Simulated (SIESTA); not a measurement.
# ZrO2 under changes of volume

One of the cells (12.869 Å³/atom); the others are scaled copies at fixed shape and fractional positions:

```
Zr O
1.0
     4.86771    0.00000    0.00000
     0.00000    4.86771    0.00000
     0.00000    0.00000    3.25880
Zr O
2 4
Direct
  0.50000 0.50000 0.50000
  0.00000 0.00000 0.00000
  0.30560 0.69440 0.00000
  0.80560 0.80560 0.50000
  0.19440 0.19440 0.50000
  0.69440 0.30560 0.00000
```

Measurements of this composition are mostly on another form, of space group No. 14.

| Item | Value |
| --- | --- |
| Program | SIESTA 5.4.2 |
| Functional | PBEsol |
| Potentials or basis | PseudoDojo 0.4 standard (PBEsol files) |
| Basis | DZP (energy shift 0.003 Ry; two zetas on semicore shells) |
| Grid cutoff | 800 Ry |
| Energy shift | 0.003 Ry |
| k mesh | 4 × 4 × 6 |
| Occupations | fermi-dirac, width 0.05 eV |
| Spin | no spin polarisation |

```csv
volume (Å³/atom),energy over the lowest point (meV/atom),pressure (GPa),gap on the mesh (eV),largest force (eV/Å)
12.097,48.34,18.0,3.51,0.212
12.355,24.12,12.3,3.45,0.136
12.612,8.53,7.2,3.38,0.063
12.869,0.73,2.6,3.32,0.001
13.127,0.00,-1.6,3.26,0.063
13.384,?,?,?,?
13.641,16.96,-8.7,3.14,0.172
```

What does the run at 13.384 Å³/atom give?

Energy over the lowest point 5.62 meV/atom; pressure -5.3 GPa; gap on the mesh 3.20 eV; largest force 0.119 eV/Å.

Worked out: A Birch-Murnaghan fit of order 3 (a polynomial in V^(-2/3)) to the other rows has its minimum at 13.03 Å³/atom with B0 = V·E''(V) = 209 GPa and B' = 4.0 at fixed shape and positions, which overstates the stiffness. It gives 5.59 meV/atom at 13.384 Å³/atom, against the run's 5.62, and -dE/dV = -5.4 GPa, against -5.3. A straight line through the other rows of the gap, of slope -3.09 eV per unit of ln V, gives 3.20 eV, against the run's 3.20.

Energies are extrapolated to zero smearing.

Caveats: the basis of atomic orbitals isn't converged, which shifts pressures, moduli and gaps.

A mesh can miss the band edges. Spin-orbit coupling on Zr is left out.

Time and hardware: 6 of the runs behind this (PBEsol single point; inputs of 6 atoms) took 4.5 to 6 min of wall time each (median 5 min), on one thread of AMD EPYC 7571. Launch command of the longest: `siesta ZrO2.fdf > ZrO2.out 2>&1`. The hosts were shared with other jobs.
